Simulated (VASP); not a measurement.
KNiF3 under changes of volume

One of the cells (12.800 Å³/atom); the others are scaled copies at fixed shape and fractional positions:

```
CELL_PARAMETERS angstrom
4.00000 0.00000 0.00000
0.00000 4.00000 0.00000
0.00000 0.00000 4.00000
ATOMIC_POSITIONS crystal
Ni 0.50000 0.50000 0.50000
K 0.00000 0.00000 0.00000
F 0.50000 0.00000 0.50000
F 0.00000 0.50000 0.50000
F 0.50000 0.50000 0.00000
```

```yaml
Program: VASP 6.6.1
Functional: PBEsol
Potentials_or_basis: VASP PAW PBE potentials, release 64 (Ni, K_sv, F)
Cutoff: 520 eV
k_mesh: 6 × 6 × 6
Occupations: gaussian, width 0.02 eV
Spin: collinear spin, ferromagnetic start
Starting_moments: "[1.0, 0.0, 0.0, 0.0, 0.0] μB"
```

| volume (Å³/atom) | energy over the lowest point (meV/atom) | pressure (GPa) | gap on the mesh (eV) |
| --- | --- | --- | --- |
| 12.288 | 7.13 | 3.9 | 0.30 |
| 12.544 | 2.02 | 1.9 | 0.35 |
| 12.800 | 0.00 | 0.0 | 0.39 |
| 13.056 | ? | ? | ? |
| 13.312 | 4.04 | -3.1 | 0.47 |

What does the run at 13.056 Å³/atom give?

Energy over the lowest point 0.81 meV/atom; pressure -1.8 GPa; gap on the mesh 0.43 eV.

Worked out: A Birch-Murnaghan fit of order 2 (a polynomial in V^(-2/3)) to the other rows has its minimum at 12.85 Å³/atom with B0 = V·E''(V) = 86 GPa. It gives 0.76 meV/atom at 13.056 Å³/atom, against the run's 0.81, and -dE/dV = -1.3 GPa, against -1.8. A straight line through the other rows of the gap, of slope 2.1 eV per unit of ln V, gives 0.43 eV, against the run's 0.43.

Energies are extrapolated to zero smearing.

Caveats: the PAW data sets were made with another functional, which shifts forces and pressure a little; a cell with one magnetic atom can't hold antiferromagnetic order, which such compounds often take.

A mesh can miss the band edges.

Timing: 5 timed runs behind this (PBEsol equation of state; inputs of 5 atoms) took 22 to 27 s of wall time each (median 25 s), on 2 MPI ranks of Intel Xeon Platinum 8488C (Sapphire Rapids). Launch command: `mpirun -np 2 vasp_std > vasp.out`. The hosts were shared with other jobs, which can slow a run.
